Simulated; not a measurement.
# TiCo2: a faulty run and its cure

The input below was meant for crystalline TiCo2, with PBE, plane waves and PAW.

```yaml
crystal:
  lattice:
    - [0.0, 3.352, 3.352]
    - [3.352, 0.0, 3.352]
    - [3.352, 3.352, 0.0]
  atoms:
    - { symbol: Ti, position: [0.5, 0.5, 0.5], spin: -0.35 }
    - { symbol: Ti, position: [0.75, 0.75, 0.75], spin: -0.35 }
    - { symbol: Co, position: [0.125, 0.125, 0.125], spin: 0.88 }
    - { symbol: Co, position: [0.625, 0.125, 0.125], spin: 0.88 }
    - { symbol: Co, position: [0.125, 0.125, 0.625], spin: 0.88 }
    - { symbol: Co, position: [0.125, 0.625, 0.125], spin: 0.88 }
basis:
  ecutwfc: 420
kpoints:
  mp_grid: { grid: [1, 1, 1] }
hamiltonian:
  xc: pbe
scf:
  occupations: { method: gaussian, width: 0.1 }
output:
  forces: true
  stress: true
  eigenvalues: true
  populations: true
magnetization:
  spin_polarized: true
```

Command:

```bash
dft run input.yaml --threads 1 --pin off --max-ram 2560MiB --backend cpu --events-out ev --progress --plain --runs-dir out
```

The program printed (HF is the Harris–Foulkes energy, dr2 the density residual in eV):

```text
SCF iter   1: HF=-25498.870327 eV  Δρ=9.42e-2 (↑8.80e-2 ↓9.42e-2) dr2=1.31e1  dr2_m=5.29e-1  M=3.990 μB ∫|m|=4.346 μB
spin=Collinear: Resta preconditioning applied to the charge; magnetization (m = ρ↑ − ρ↓) channel mixes plain (no charge-response kernel on spin).
SCF iter   2: HF=-25493.963265 eV  Δρ=4.19e-2 (↑4.19e-2 ↓4.09e-2) dr2=1.14e0  dr2_m=5.98e-1  M=3.399 μB ∫|m|=3.422 μB
SCF iter   3: HF=-25494.721267 eV  Δρ=4.63e-2 (↑3.36e-2 ↓4.63e-2) dr2=5.77e-1  dr2_m=7.73e-1  M=3.185 μB ∫|m|=3.190 μB
SCF iter   4: HF=-25496.621201 eV  Δρ=6.71e-2 (↑2.00e-2 ↓6.71e-2) dr2=1.39e0  dr2_m=1.15e0  M=3.029 μB ∫|m|=3.037 μB
   ...
SCF 1 converged in 17 iterations: F = -25498.629588 eV  dr2 = 3.90e-8
Starting moments: Σ|m| = 16 μB on 6 of 6 sites
spin=Collinear: Resta preconditioning applied to the charge; magnetization (m = ρ↑ − ρ↓) channel mixes plain (no charge-response kernel on spin).
spin=Collinear: Kerker preconditioning applied to the charge; magnetization (m = ρ↑ − ρ↓) channel mixes plain (no charge-response kernel on spin).
SCF 2 converged in 19 iterations: F = -25498.386974 eV  dr2 = 6.62e-8
Initial density: read from a saved state, or passed on in memory by an earlier SCF of this step, an earlier step, the calling program or the single point that the run made first
Starting moments: Σ|m| = 4.22 μB on 6 of 6 sites; this step starts from the density that it was given
spin=Collinear: Resta preconditioning applied to the charge; magnetization (m = ρ↑ − ρ↓) channel mixes plain (no charge-response kernel on spin).
SCF iter   2: HF=-25550.759509 eV  Δρ=6.30e-1 (↑1.84e-1 ↓6.30e-1) dr2=4.27e2  dr2_m=3.94e1  M=0.672 μB ∫|m|=0.845 μB
SCF iter   3: HF=-25503.574996 eV  Δρ=1.94e-1 (↑1.57e-1 ↓1.94e-1) dr2=7.95e1  dr2_m=8.30e-1  M=7.298 μB ∫|m|=10.080 μB
SCF iter   4: HF=-25498.553514 eV  Δρ=9.08e-2 (↑1.91e-2 ↓9.08e-2) dr2=7.28e0  dr2_m=1.01e0  M=8.772 μB ∫|m|=8.797 μB
an SCF towards Hund's moment on open shells that bore less, with the run's symmetry operations kept, reached no lower state that the run goes on to. This is no proof of a minimum
SCF converged after 17 iterations
Magnetization: 3.7602 μB (47.8801 up, 44.1199 down)
Absolute magnetization: 4.3900 μB (∫|ρ↑−ρ↓|, with the PAW one-centre terms)
Per-site moments (μB) at R_I (Å): [(0.6398, 1.1464), (0.6398, 1.1464), (0.0855, 0.9777), (0.0855, 0.9777), (0.0855, 0.9777), (0.0855, 0.9777)]
Free energy (F): -25498.629588 eV
E sigma→0 (E₀):  -25498.613387 eV
Entropy (-TS):   -0.032403 eV (-5.400 meV/atom)
Fermi energy:    17.157106 eV
--- Forces (eV/Å), atoms counted from 1 ---
  atom   1  Ti     0.00000000     0.00000000    -0.00000000
  atom   2  Ti     0.00000000    -0.00000000     0.00000000
  atom   3  Co     0.00000000     0.00000000     0.00000000
  atom   4  Co     0.00000000     0.00000000     0.00000000
  atom   5  Co     0.00000000     0.00000000    -0.00000000
  atom   6  Co     0.00000000     0.00000000     0.00000000
--- Stress (GPa, compression-positive) ---
        0.151808      -0.000000       0.000000
       -0.000000       0.151808      -0.000000
        0.000000      -0.000000       0.151808
  P = ⅓ Tr σ = 0.1518 GPa (1.518 kbar)
```

**Question.** What is the cause?
A. Starting moments without spin polarisation
B. An unconverged density accepted at the iteration limit
C. Too few SCF iterations allowed
D. One k-point for a metal
E. Lattice vectors converted from bohr twice

**Answer.** D. One point can't sample a Fermi surface. The cure is a converged mesh.

Mended input, as a difference (which also takes the starting moments of the reference run):

```diff
 crystal:
   atoms:
-    - { symbol: Ti, position: [0.5, 0.5, 0.5], spin: -0.35 }
-    - { symbol: Ti, position: [0.75, 0.75, 0.75], spin: -0.35 }
-    - { symbol: Co, position: [0.125, 0.125, 0.125], spin: 0.88 }
-    - { symbol: Co, position: [0.625, 0.125, 0.125], spin: 0.88 }
-    - { symbol: Co, position: [0.125, 0.125, 0.625], spin: 0.88 }
-    - { symbol: Co, position: [0.125, 0.625, 0.125], spin: 0.88 }
+    - { symbol: Ti, position: [0.5, 0.5, 0.5], spin: -0.36 }
+    - { symbol: Ti, position: [0.75, 0.75, 0.75], spin: -0.36 }
+    - { symbol: Co, position: [0.125, 0.125, 0.125], spin: 0.9 }
+    - { symbol: Co, position: [0.625, 0.125, 0.125], spin: 0.9 }
+    - { symbol: Co, position: [0.125, 0.125, 0.625], spin: 0.9 }
+    - { symbol: Co, position: [0.125, 0.625, 0.125], spin: 0.9 }
 kpoints:
-  mp_grid: { grid: [1, 1, 1] }
+  mp_grid: { grid: [10, 10, 10] }
```

With the mended input the run converges and gives site moments (μB) Ti -0.32 (×2), Co +0.80 (×4), no gap. The faulty run's energy lay 1.20 eV per atom higher. The faulty run also carried warnings: seeded moment not kept; stability check not made.

The mended run took 53 s on 1 thread of Arm Neoverse V1 (shared host), peak memory 0.6 GiB.